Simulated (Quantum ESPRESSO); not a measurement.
# CdO (Monteponite) in Quantum ESPRESSO: the effect of functional

Crystal: CdO (Monteponite).

```xyz
2
Lattice="0.0000 2.3495 2.3495 2.3495 0.0000 2.3495 2.3495 2.3495 0.0000" Properties=species:S:1:pos:R:3 pbc="T T T"
Cd    0.0000    0.0000    0.0000
O     2.3495    2.3495    2.3495
```

Alike in all runs:

- Program: Quantum ESPRESSO 7.5
- Task: band structure
- Potentials or basis: SG15 PBE 1.2
- Cutoff: 1197 eV
- Density cutoff: 4789 eV
- k mesh: 10 × 10 × 10
- Occupations: fermi-dirac, width 0.05 eV
- Spin: no spin polarisation

| functional | pressure (GPa) |
| --- | --- |
| LDA | -6.8 |
| PBEsol | -0.8 |
| PBE | ? |
| RPBE | 11.3 |
| AM05 | 0.1 |
| EV93PW91 | 28.9 |

Problem. What does the run with functional PBE give?

Solution. Pressure 6.0 GPa.

Caveats: the potentials were made for another functional, which shifts forces and pressure (some runs); the potentials were made for a functional far from this one (some runs); the pressure on the cell as given is tens of GPa (some runs).

Timing: 6 timed runs behind this (inputs of 2 atoms) needed 74 to 80 s of wall time each (median 75 s), on one thread of Arm Neoverse V1. For example: PBE band structure, 74 s; EV93PW91 band structure, 80 s. The times give a sense of scale, and aren't a controlled comparison. The hosts were shared, so the times are rough.
